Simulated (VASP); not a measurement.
Crystal: GaSe.

```
Se Ga
1.0
     1.88709    1.08951    8.70470
    -1.88709    1.08951    8.70470
     0.00000   -2.17902    8.70470
Se Ga
2 2
Direct
  0.57597 0.57597 0.57597
  0.75767 0.75767 0.75767
  0.95354 0.95354 0.95354
  0.04681 0.04681 0.04681
```

Measurements of this composition are mostly on another form, of space group No. 187.

Base run:

```yaml
Program: VASP 6.6.1
Functional: PBE
Potentials_or_basis: VASP PAW PBE potentials, release 64 (Se, Ga)
Cutoff: 500 eV
k_mesh: 8 × 8 × 8
Occupations: gaussian, width 0.1 eV
Spin: no spin polarisation
```

Its results: band gap on the k mesh 1.35 eV, direct; pressure 2.3 GPa; largest force 0.370 eV/Å.

Problem. The run is repeated on the same cell with these changes: functional from PBE to PBEsol; further incar settings from ALGO = Normal; EDIFF = 1e-06; NBANDS = 17 to ALGO = Normal; EDIFF = 1e-06. What comes out?

Solution. Band gap on the k mesh 1.27 eV, direct; pressure 0.0 GPa; largest force 0.163 eV/Å.

Caveats: the PAW data sets were made with another functional, which shifts forces and pressure a little (some runs).

A k mesh can miss the band edges.

Wall-clock times with 4 atoms in the input: PBE single point, 5.5 min; PBEsol single point, 7.3 min. They ran on one MPI rank of Intel Xeon Platinum 8559C (Emerald Rapids). Launch command: `mpirun -np 1 vasp_std > vasp.out`. This isn't a like-for-like benchmark. The hosts were shared, so the times are rough.
